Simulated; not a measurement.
## Si: the effect of functional

The system is Si.

```
CELL_PARAMETERS angstrom
-3.34747 3.34747 1.93512
3.34747 -3.34747 1.93512
3.34747 3.34747 -1.93512
ATOMIC_POSITIONS crystal
Si 0.82120 0.17880 0.00000
Si 0.17880 0.82120 0.00000
Si 0.82120 0.82120 0.64240
Si 0.17880 0.17880 0.35760
```

This isn't the form of Si at room conditions, which is diamond.

The cell isn't the ideal one: volume scaled by 1.02.

Alike in all runs:

```yaml
Program: an electronic-structure code
Task: single point
Potentials_or_basis: all-electron LAPW, scalar-relativistic
Basis_error_allowed: 0.002 eV/atom
k_mesh: 8 × 8 × 8
Occupations: fermi-dirac, width 0.05 eV
Spin: no spin polarisation
```

```tsv
functional	cutoff	gap on the mesh (eV)	pressure (GPa)	largest force (eV/Å)
LDA	196 eV (chosen from the basis error)	0.15	-3.4	0.05
PBEsol	195 eV (chosen from the basis error)	0.17	-2.0	0.04
r2SCAN	195 eV (chosen from the basis error)	?	?	?
```

Q: What does the run with functional r2SCAN give?

A: gap on the mesh 0.47 eV; pressure -1.6 GPa; largest force 0.03 eV/Å.

A k mesh can miss the band edges.

Wall times with 4 atoms in the input: LDA single point, 8.7 s on 2 threads of Arm Neoverse V2; PBEsol single point, 9.9 s on 2 threads of Arm Neoverse V1; r2SCAN single point, 10 s on 2 threads of Arm Neoverse V2. The times give a sense of scale, and aren't a controlled comparison. The hosts were shared with other jobs. The program was a development build.
